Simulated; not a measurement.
Input file:

```yaml
crystal:
  lattice:
    - [1.6704235105, 0.9644194635, 5.2672126096]
    - [-1.6704235105, 0.9644194635, 5.2672126096]
    - [0.0, -1.9288389269, 5.2672126096]
  atoms:
    - { symbol: Li, position: [-0.0128156131, -0.0128156131, -0.0128156131] }
    - { symbol: C, position: [0.4855011636, 0.4855011636, 0.4855011636] }
    - { symbol: "N", position: [0.4166467495, 0.4166467495, 0.4166467495] }
    - { symbol: O, position: [0.6106676999, 0.6106676999, 0.6106676999] }
basis:
  ecutwfc: 420
kpoints:
  mp_grid: { grid: [9, 9, 9] }
hamiltonian:
  xc: pbesol
scf:
  occupations: { method: gaussian, width: 0.02 }
output:
  forces: true
  stress: true
  eigenvalues: true
  populations: true
```

Command:
```bash
dft run input.yaml --threads 1 --pin off --max-ram 1331MiB --backend cpu --events-out ev --progress --plain --runs-dir out
```

All numbers below come from DFT PBEsol, scalar-relativistic, plane waves, PAW.

Part of what the program printed, abridged (final results; tables in files aren't shown):

```
SCF 1 converged in 8 iterations: F = -1385.347809 eV  dr2 = 7.18e-8
SCF converged after 8 iterations
Free energy (F): -1385.347809 eV
Harris-Foulkes:  -1385.347809 eV  (|F-HF|=2.06e-8)
Internal energy: -1385.347809 eV  (E = F + TS)
E sigma→0 (E₀):  -1385.347809 eV
Fermi energy:    0.797043 eV
--- Per-component energies (eV) ---
  E_band       = -178.311391
  E_kinetic    = 404.281490
  E_local      = -983.942204  (includes V_loc(G=0)·N_el)
  E_nonlocal   = 93.000181
  E_hartree    = 307.608353
  E_xc         = -184.563876
  E_vxc        = -234.166980  (∫ρ·V_xc dr)
  E_paw        = -389.234100  (= ΣΔE_a)
  E_vpaw       = -72.703786  (= ΣTr[D̂ρ^β])
  E_aug_tail   = 0.002385  (compensation charges beyond the density's cutoff)
  E_ewald      = -632.584524
  E_core_change = 0.084487  (= ΣΔE_core)
  E_smearing   =  0.000000  (= −TS)
--- Forces (eV/Å), atoms counted from 1 ---
  atom   1  Li     0.00000000     0.00000000    -0.59200686
  atom   2  C      0.00000000     0.00000000    16.39482112
  atom   3  N      0.00000000     0.00000000   -10.84538517
  atom   4  O      0.00000000     0.00000000    -4.95674243
--- Stress (GPa, compression-positive) ---
       -1.069812       0.000000       0.000000
        0.000000      -1.069812       0.000000
        0.000000       0.000000       3.164162
  P = ⅓ Tr σ = 0.3415 GPa (3.415 kbar)
--- Band table (eV; the first three rows and the last of 85) ---
  k-point 0: bands = ["-41.6073", "-17.6406", "-15.2994", "-5.5773", "-2.6665", "-2.4730", "-2.4730", "0.2864", "0.2864", "1.2418", "7.8441", "7.8441", "9.2148"]
  k-point 1: bands = ["-41.6064", "-17.6109", "-15.2828", "-5.4942", "-2.9502", "-2.5152", "-2.4228", "0.1387", "0.2330", "1.3475", "7.3950", "7.7940", "9.4741"]
  k-point 2: bands = ["-41.6043", "-17.5340", "-15.2401", "-5.2739", "-3.4605", "-2.6194", "-2.4652", "-0.2039", "0.1011", "1.5686", "6.5394", "7.6764", "9.9941"]
  k-point 84: bands = ["-41.6064", "-17.5848", "-15.3417", "-4.5617", "-4.0416", "-2.6542", "-2.5455", "0.2046", "0.3073", "1.9199", "7.3655", "7.6901", "8.8504"]
--- Löwdin populations: 4 sites ---
  site symbol q [e]
     0     Li      2.2684
     1      C      3.7350
     2      N      5.2246
     3      O      6.6058
  spilling = 0.009232 (of n_electrons = 18.000000)
```

Self-consistency was reached.

 Some atoms are far too close here, so the PAW spheres overlap strongly and the numbers are rough.

Run time: the PBEsol single point behind this (4 atoms in its input) took 15 s of wall time on one thread (processor not recorded). The program was a development build.
